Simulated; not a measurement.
# SnO (P4/nmm): a single-point run

Wanted: a converged single-point run for SnO (P4/nmm), and a check of what comes out. The structure is shown as the input types it.

Program: an electronic-structure code. Level of theory: DFT r2SCAN, scalar-relativistic, plane waves, PAW. These are calculated values, not measurements.

2 further runs of the same task are left out: 2 that didn't finish. Runs told in other sessions of the task aren't counted.

## Step 1: Starting point

The structure is tetragonal, space group P4/nmm (No. 129). The conventional cell has a = 3.807 Å, b = 3.807 Å, c = 4.936 Å, α = 90.00°, β = 90.00°, γ = 90.00°. Sn (site symmetry 4mm) has 4 O at 2.22 Å in its first shell of neighbours. Around O (site symmetry -4m2) lie 4 Sn at 2.22 Å.

Structure file:

```xyz
4
Lattice="3.8072 0.0000 0.0000 0.0000 3.8072 0.0000 0.0000 0.0000 4.9361" Properties=species:S:1:pos:R:3 pbc="T T T"
Sn    0.0000    1.9036    1.1473
Sn    1.9036    0.0000    3.7888
O     0.0000    0.0000    0.0000
O     1.9036    1.9036    0.0000
```

## Step 2: The run

The input, input.yaml:

```yaml
crystal:
  lattice:
    - [3.8072385349, 0.0, 0.0]
    - [0.0, 3.8072385349, 0.0]
    - [0.0, 0.0, 4.9360762066]
  atoms:
    - { symbol: Sn, position: [0.0, 0.5, 0.2324256302] }
    - { symbol: Sn, position: [0.5, 0.0, 0.7675743698] }
    - { symbol: O, position: [0.0, 0.0, 0.0] }
    - { symbol: O, position: [0.5, 0.5, 0.0] }
basis:
  ecutwfc: 500
  ecutrho_ratio: 4
kpoints:
  mp_grid: { grid: [10, 10, 8] }
hamiltonian:
  xc: r2scan
scf:
  occupations: { method: gaussian, width: 0.05 }
  max_iter: 75
output:
  forces: true
  stress: true
magnetization:
  spin_polarized: true
  initial_magnetization: 7
```

The run is started by

```
> dft run input.yaml --threads 4 --pin off --max-ram 7168MiB --backend cpu --events-out ev --progress --plain --runs-dir out
```

What happens when this is run?

This run ends as converged, with warnings (seeded moment not kept, stability check not made). Its log warns: «the starting moments were not kept: the SCF closed with an absolute magnetisation of 2.4e-6 μB, where they sum to 7 μB in size (4 sites) ...»

In the input, magnetization.spin_polarized is true; magnetization.initial_magnetization is 7. A typed moment is only a start; here the run ends at the energy of the run without it (within 1 meV an atom), so the result stands.

No remedy is needed.

Cost: of two timed runs behind this (inputs of 4 atoms), the shorter needed 29 s of wall time and the longer 30 s, on 4 threads of Arm Neoverse V2. For example: r2SCAN single point, 30 s. The hosts were shared with other jobs. The program was a development build.
